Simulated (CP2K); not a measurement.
# In2Au (Fm-3m) in CP2K: band structure with PBEsol

Aim: the band structure of In2Au with PBEsol.

Everything below comes from runs of CP2K 2026.2. Logs are shortened: lines on timing, memory, paths and dates and some standing lists are left out, and cuts for length are marked.

### Step 1. Starting point

Symmetry: Fm-3m, No. 225, cubic system. The conventional cell has a = 6.502 Å, b = 6.502 Å, c = 6.502 Å, α = 90.00°, β = 90.00°, γ = 90.00°. Au (site symmetry m-3m) is surrounded by 8 In at 2.82 Å. Around In (site symmetry -43m) lie 4 Au at 2.82 Å.

### Step 2. Band structure, PBEsol

Input file in2au_bands.inp:

```
&GLOBAL
  PROJECT in2au_bands
  RUN_TYPE ENERGY_FORCE
  PRINT_LEVEL LOW
&END GLOBAL
&FORCE_EVAL
  METHOD QS
  STRESS_TENSOR ANALYTICAL
  &DFT
    BASIS_SET_FILE_NAME BASIS_MOLOPT_UZH
    POTENTIAL_FILE_NAME POTENTIAL_UZH
    &MGRID
      CUTOFF 500
      REL_CUTOFF 60
      NGRIDS 5
    &END MGRID
    &QS
      METHOD GPW
      EPS_DEFAULT 1.0E-10
    &END QS
    &KPOINTS
      SCHEME MONKHORST-PACK 7 7 7
      GAMMA_CENTERED T
      SYMMETRY T
      SYMMETRY_BACKEND SPGLIB
    &END KPOINTS
    &SCF
      SCF_GUESS ATOMIC
      EPS_SCF 1.0E-6
      MAX_SCF 100
      ADDED_MOS 15
      CHOLESKY OFF
      EPS_EIGVAL 1.0E-7
      &DIAGONALIZATION ON
        ALGORITHM STANDARD
      &END DIAGONALIZATION
      &MIXING ON
        METHOD BROYDEN_MIXING
        ALPHA 0.4
        BETA 1.5
        NBUFFER 8
      &END MIXING
      &SMEAR ON
        METHOD FERMI_DIRAC
        ELECTRONIC_TEMPERATURE [K] 580.226
      &END SMEAR
    &END SCF
    &XC
      &XC_FUNCTIONAL
        &GGA_X_PBE_SOL
        &END GGA_X_PBE_SOL
        &GGA_C_PBE_SOL
        &END GGA_C_PBE_SOL
      &END XC_FUNCTIONAL
    &END XC
    &PRINT
      &KPOINTS ON
      &END KPOINTS
      &MULLIKEN ON
      &END MULLIKEN
      &MO ON
        ENERGIES T
        OCCUPATION_NUMBERS T
        &EACH
          QS_SCF 0
        &END EACH
        ADD_LAST NUMERIC
      &END MO
      &LOWDIN ON
      &END LOWDIN
      &HIRSHFELD ON
        SHAPE_FUNCTION DENSITY
      &END HIRSHFELD
      &BAND_STRUCTURE
        FILE_NAME bands.bs
        ADDED_MOS 2
        &KPOINT_SET
          UNITS B_VECTOR
          NPOINTS 6
          SPECIAL_POINT GAMMA 0.00000000 0.00000000 0.00000000
          SPECIAL_POINT X 0.50000000 0.00000000 0.50000000
          SPECIAL_POINT W 0.50000000 0.25000000 0.75000000
          SPECIAL_POINT K 0.37500000 0.37500000 0.75000000
          SPECIAL_POINT GAMMA 0.00000000 0.00000000 0.00000000
          SPECIAL_POINT L 0.50000000 0.50000000 0.50000000
          SPECIAL_POINT U 0.62500000 0.25000000 0.62500000
          SPECIAL_POINT W 0.50000000 0.25000000 0.75000000
          SPECIAL_POINT L 0.50000000 0.50000000 0.50000000
          SPECIAL_POINT K 0.37500000 0.37500000 0.75000000
        &END KPOINT_SET
        &KPOINT_SET
          UNITS B_VECTOR
          NPOINTS 6
          SPECIAL_POINT U 0.62500000 0.25000000 0.62500000
          SPECIAL_POINT X 0.50000000 0.00000000 0.50000000
        &END KPOINT_SET
      &END BAND_STRUCTURE
    &END PRINT
  &END DFT
  &SUBSYS
    &CELL
      ABC 4.5976082913 4.5976082913 4.5976082913
      ALPHA_BETA_GAMMA 60.0000000004 60.0000000006 60.0000000004
      PERIODIC XYZ
    &END CELL
    &COORD
      Au  0.0000000000 0.0000000000 0.0000000000
      In  6.8964124369 3.9816455769 2.8154485877
      In  2.2988041456 1.3272151923 0.9384828626
    &END COORD
    &KIND Au
      BASIS_SET TZVP-MOLOPT-PBE-GTH-q11
      POTENTIAL GTH-PBE-q11
    &END KIND
    &KIND In
      BASIS_SET TZVP-MOLOPT-PBE-GTH-q13
      POTENTIAL GTH-PBE-q13
    &END KIND
    &PRINT
      &ATOMIC_COORDINATES ON
      &END ATOMIC_COORDINATES
      &CELL ON
      &END CELL
      &SYMMETRY ON
      &END SYMMETRY
    &END PRINT
  &END SUBSYS
  &PRINT
    &FORCES ON
    &END FORCES
    &STRESS_TENSOR ON
    &END STRESS_TENSOR
  &END PRINT
&END FORCE_EVAL
```

Potentials or basis: POTENTIAL_UZH Au GTH-PBE-q11, In GTH-PBE-q13; TZVP-MOLOPT-PBE-GTH basis.

Launch:

```
$ OMP_NUM_THREADS=1 cp2k.psmp -i in2au_bands.inp -o in2au_bands.out
```

in2au_bands.out:

```text

 CP2K| version string:                                       CP2K version 2026.2
 CP2K| Input file name                                           in2au_bands.inp

 GLOBAL| Force Environment number                                              1
 GLOBAL| Basis set file name                                    BASIS_MOLOPT_UZH
 GLOBAL| Potential file name                                       POTENTIAL_UZH
 GLOBAL| MM Potential file name                                     MM_POTENTIAL
 GLOBAL| Coordinate file name                                      __STD_INPUT__
 GLOBAL| Method name                                                        CP2K
 GLOBAL| Project name                                                in2au_bands
 GLOBAL| Run type                                                   ENERGY_FORCE
 GLOBAL| FFT library                                                       FFTW3
[... 6 lines left out ...]
 GLOBAL| Total number of message passing processes                             1
 GLOBAL| Number of threads for this process                                    1
 GLOBAL| CPU model name                                 Intel(R) Xeon(R) 6975P-C

 CELL| Volume [angstrom^3]:                                            68.719645
 CELL| Vector a [angstrom]:       4.598     0.000     0.000   |a| =     4.597608
 CELL| Vector b [angstrom]:       2.299     3.982     0.000   |b| =     4.597608
 CELL| Vector c [angstrom]:       2.299     1.327     3.754   |c| =     4.597608
 CELL| Angle (b,c), alpha [degree]:                                    60.000000
 CELL| Angle (a,c), beta  [degree]:                                    60.000000
 CELL| Angle (a,b), gamma [degree]:                                    60.000000
 CELL| Numerically orthorhombic:                                              NO
 CELL| Periodicity                                                           XYZ

 CELL_REF| Volume [angstrom^3]:                                        68.719645
 CELL_REF| Vector a [angstrom     4.598     0.000     0.000   |a| =     4.597608
 CELL_REF| Vector b [angstrom     2.299     3.982     0.000   |b| =     4.597608
 CELL_REF| Vector c [angstrom     2.299     1.327     3.754   |c| =     4.597608
 CELL_REF| Angle (b,c), alpha [degree]:                                60.000000
 CELL_REF| Angle (a,c), beta  [degree]:                                60.000000
 CELL_REF| Angle (a,b), gamma [degree]:                                60.000000
 CELL_REF| Numerically orthorhombic:                                          NO
 CELL_REF| Periodicity                                                       XYZ
[... 10 lines left out ...]

  Total number of            - Atomic kinds:                                   2
                             - Atoms:                                          3
                             - Shell sets:                                     3
                             - Shells:                                        30
                             - Primitive Cartesian functions:                 18
                             - Cartesian basis functions:                    120
                             - Spherical basis functions:                    102

  Maximum angular momentum of- Orbital basis functions:                        3
                             - Local part of the GTH pseudopotential:          0
                             - Non-local part of the GTH pseudopotential:      4

 MODULE QUICKSTEP: ATOMIC COORDINATES IN ANGSTROM

   Atom Kind Element         X             Y             Z       Z(eff)     Mass
      1    1 Au   79      0.000000      0.000000      0.000000  11.0000 196.9666
      2    2 In   49      6.896412      3.981646      2.815449  13.0000 114.8180
      3    2 In   49      2.298804      1.327215      0.938483  13.0000 114.8180

 Crystal Symmetry Information
       International Symbol:                                               Fm-3m
       Point Group Symbol:                                                  m-3m
       Schoenflies Symbol:                                                  Oh^5
       Number of Symmetry Operations:                                         48

 SCF PARAMETERS         Density guess:                                    ATOMIC
[... 9 lines left out ...]
                        --------------------------------------------------------
                        level_shift [a.u.]:                             0.000000
                        added MOs                                        15    0
                        --------------------------------------------------------
                        Mixing method:                            BROYDEN_MIXING
[... 11 lines left out ...]
 *******************************************************************************
 BRILLOUIN| K-point scheme                                        Monkhorst-Pack
[... 62 lines left out ...]
  Electronic density on regular grids:        -36.9999999951        0.0000000049
  Core density on regular grids:               36.9999999956       -0.0000000044
  Total charge density on r-space grids:        0.0000000005
  Total charge density g-space grids:           0.0000000005

  Overlap energy of the core charge distribution:               0.00000000433990
  Self energy of the core charge distribution:               -237.71371588302395
  Core Hamiltonian energy:                                     74.33501640494454
  Hartree energy:                                              37.70421399055669
  Exchange-correlation energy:                                -19.89544278097231
  Electronic entropic energy:                                  -0.00049649374659
  Fermi energy:                                                 0.28871417811912

  Total energy:                                              -145.57042475791502
  Total energy (extrapolated to T->0):                       -145.57017651104172

 MO| EIGENVALUES AND OCCUPATION NUMBERS FOR K POINT 1
 MO|
 MO|  Index      Eigenvalue [a.u.]        Eigenvalue [eV]             Occupation
 MO|      1              -0.250531              -6.817292               2.000000
 MO|      2              -0.249778              -6.796807               2.000000
 MO|      3              -0.249778              -6.796806               2.000000
 MO|      4              -0.248655              -6.766246               2.000000
 MO|      5              -0.248655              -6.766246               2.000000
 MO|      6              -0.246311              -6.702458               2.000000
[... 386 lines left out ...]
 MO|     33               0.916363              24.935493               0.000000
 MO|     34               0.938852              25.547464               0.000000
 MO| Sum:                                                              38.000000
 MO| E(Fermi):            0.288714 a.u.          7.856312 eV
 MO| Band gap:            0.126938 a.u.          3.454145 eV

 MO| EIGENVALUES AND OCCUPATION NUMBERS FOR K POINT 11
 MO|
 MO|  Index      Eigenvalue [a.u.]        Eigenvalue [eV]             Occupation
 MO|      1              -0.253089              -6.886907               2.000000
 MO|      2              -0.253006              -6.884649               2.000000
 MO|      3              -0.252624              -6.874259               2.000000
 MO|      4              -0.249947              -6.801402               2.000000
 MO|      5              -0.247225              -6.727328               2.000000
 MO|      6              -0.246853              -6.717223               2.000000
[... 146 lines left out ...]
 MO|     33               0.900843              24.513174               0.000000
 MO|     34               1.033046              28.110598               0.000000
 MO| Sum:                                                              34.000000
 MO| E(Fermi):            0.288714 a.u.          7.856312 eV

 [... the levels of further k-points ...]

 !-----------------------------------------------------------------------------!
                     Mulliken Population Analysis

 #  Atom  Element  Kind  Atomic population                           Net charge
       1     Au       1         11.054411                             -0.054411
       2     In       2         12.972802                              0.027198
       3     In       2         12.972787                              0.027213
 # Total charge                             37.000000                 -0.000000

 !-----------------------------------------------------------------------------!

 !-----------------------------------------------------------------------------!
                           Hirshfeld Charges

  #Atom  Element  Kind  Ref Charge     Population                    Net charge
      1       Au     1      11.000         11.033                        -0.033
      2       In     2      13.000         12.984                         0.016
      3       In     2      13.000         12.984                         0.016

  Total Charge                                                           -0.000
 !-----------------------------------------------------------------------------!

 LOWDIN POPULATION ANALYSIS

 #  Atom  Element  Kind  Atomic population                           Net charge
       1     Au       1         11.315368                             -0.315368
       2     In       2         12.842316                              0.157684
       3     In       2         12.842316                              0.157684
 # Total charge                             37.000000                 -0.000000

 KPOINTS| Band Structure Calculation
 KPOINTS| Number of k-point sets                                               2
 KPOINTS| Number of added MOs/bands                                            2
 KPOINTS| Number of k-points in set    1                                      55
 KPOINTS| In units of b-vector [2pi/Bohr]
 KPOINTS| Special point     1       GAMMA     0.000000     0.000000     0.000000
 KPOINTS| Special point     2           X     0.500000     0.000000     0.500000
 KPOINTS| Special point     3           W     0.500000     0.250000     0.750000
 KPOINTS| Special point     4           K     0.375000     0.375000     0.750000
 KPOINTS| Special point     5       GAMMA     0.000000     0.000000     0.000000
 KPOINTS| Special point     6           L     0.500000     0.500000     0.500000
 KPOINTS| Special point     7           U     0.625000     0.250000     0.625000
 KPOINTS| Special point     8           W     0.500000     0.250000     0.750000
 KPOINTS| Special point     9           L     0.500000     0.500000     0.500000
 KPOINTS| Special point    10           K     0.375000     0.375000     0.750000
 KPOINTS| Number of k-points in set    2                                       7
 KPOINTS| In units of b-vector [2pi/Bohr]
 KPOINTS| Special point     1           U     0.625000     0.250000     0.625000
 KPOINTS| Special point     2           X     0.500000     0.000000     0.500000

 ENERGY| Total FORCE_EVAL ( QS ) energy [hartree]           -145.570424238554267

 FORCES| Atomic forces [hartree/bohr]
 FORCES|   Atom     x               y               z               |f|
 FORCES|      1  1.90929456E-10 -1.32020051E-09  3.81030420E-10   1.38728786E-09
 FORCES|      2 -2.86448618E-09 -3.63618456E-09 -7.43039363E-09   8.75430573E-09
 FORCES|      3  2.67799270E-09  4.94274520E-09  7.04680375E-09   9.01442278E-09
 FORCES| Sum     4.43597741E-12 -1.36398659E-11 -2.55946605E-12
 FORCES| Total atomic force                                       1.45696501E-11

 STRESS| Analytical stress tensor [bar]
 STRESS|                        x                   y                   z
 STRESS|      x        3.11508655697E+04  -1.46144850210E-01  -1.01805593791E-01
 STRESS|      y       -1.46144850210E-01   3.11505624084E+04   7.38995346637E-03
 STRESS|      z       -1.01805593791E-01   7.38995346637E-03   3.11508922570E+04
 STRESS| 1/3 Trace                                             3.11507734117E+04
 STRESS| Determinant                                           3.02277973052E+13

 STRESS| Eigenvectors and eigenvalues of the analytical stress tensor [bar]
 STRESS|                        1                   2                   3
 STRESS| Eigenvalues   3.11505007858E+04   3.11508117274E+04   3.11510077219E+04
 STRESS|      x           0.390760975449      0.574756242864      0.719000084392
 STRESS|      y           0.916622216616     -0.314515882597     -0.246745763084
 STRESS|      z           0.084318278397      0.755470066173     -0.649734874426
```

It took 2.3 min on 1 thread of Intel Xeon 6975P-C (Granite Rapids), shared host; peak memory 0.65 GiB.

Results:

```yaml
Free_energy: -3961.1727 eV
Pressure: 3.1 GPa
Band_gap_on_the_k_mesh: none (metal or under the smearing width)
Mulliken_charges: Au -0.05; In +0.03 e
Hirshfeld_charges: Au -0.03; In +0.02 e
```

Levels at the corners of the path, in eV from the Fermi level:
```
point  band 15  band 16  band 17  band 18  band 19  band 20  band 21  band 22  band 23  band 24
    Γ    -4.87    -4.87     0.26     3.09     3.09     3.09     3.78     3.78     3.78     4.65
    X    -5.04    -4.91    -4.32    -2.00    -2.00    -0.27     2.43     9.02     9.02    10.06
    W    -5.03    -4.64    -4.00    -4.00    -2.23     3.65     3.65     5.16     5.84     8.76
    K    -5.01    -4.85    -4.40    -3.44    -1.23     1.04     4.46     6.65     6.80     8.06
    Γ    -4.87    -4.87     0.26     3.09     3.09     3.09     3.78     3.78     3.78     4.65
    L    -4.88    -4.88    -4.74     0.81     0.81     1.80     2.74     3.64     3.64     9.33
    U    -5.01    -4.85    -4.40    -3.44    -1.23     1.04     4.46     6.65     6.80     8.06
    W    -5.03    -4.64    -4.00    -4.00    -2.23     3.65     3.65     5.16     5.84     8.76
    L    -4.88    -4.88    -4.74     0.81     0.81     1.80     2.74     3.64     3.64     9.33
    K    -5.01    -4.85    -4.40    -3.44    -1.23     1.04     4.46     6.65     6.80     8.06
    U    -5.01    -4.85    -4.40    -3.44    -1.23     1.04     4.46     6.65     6.80     8.06
    X    -5.04    -4.91    -4.32    -2.00    -2.00    -0.27     2.43     9.02     9.02    10.06
```

Caveat: Mulliken charges move with the basis; the potentials were made for another functional, which shifts forces and pressure; spin-orbit coupling is left out, which moves the levels of the heavy elements; the basis of atomic orbitals isn't converged, which shifts pressures, moduli and gaps.
